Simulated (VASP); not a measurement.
Input of a VASP 6.6.1 run:

File INCAR:

```
PREC = Accurate
ENCUT = 520
EDIFF = 1E-7
ISMEAR = -1
SIGMA = 0.05
LREAL = False
LASPH = True
NELM = 60
ALGO = Normal
ISIF = 2
LWAVE = False
LCHARG = False
GGA = PS
NBANDS = 15
```

Contents of KPOINTS:

```
Automatic mesh
0
Gamma
  7 10 10
```

Contents of POSCAR:

```
TiSi
1.0
    3.7989490000      0.0000000000      0.0000000000
    0.0000000000      1.8066970000      2.1394810000
    0.0000000000     -1.8066970000      2.1394810000
Ti Si
1 1
Direct
    0.0018420000      0.0452910000      0.0594410000
    0.5029620000      0.5558540000      0.5656250000
```

Potentials or basis: VASP PAW PBE potentials, release 64 (Ti_sv, Si).

Run with:

```console
$ cat potpaw_PBE.64/Ti_sv/POTCAR potpaw_PBE.64/Si/POTCAR > POTCAR
$ mpirun -np 1 vasp_std > vasp.out
```

Estimate the largest force.

0.067 eV/Å.

What does it give for the band gap on the k mesh?

None (metal or under the smearing width).

Predict the pressure.

-4.4 GPa.

Forces in eV/Å, atoms in the order of the input:
```
Ti   0.035  0.050  0.030
Si  -0.035 -0.050 -0.030
```

Caveat: the PAW data sets were made with another functional, which shifts forces and pressure a little.

Timing: the PBEsol single point behind this (2 atoms in its input) took 71 s of wall time on one MPI rank of Intel Xeon Platinum 8488C (Sapphire Rapids). The host was shared with other jobs.
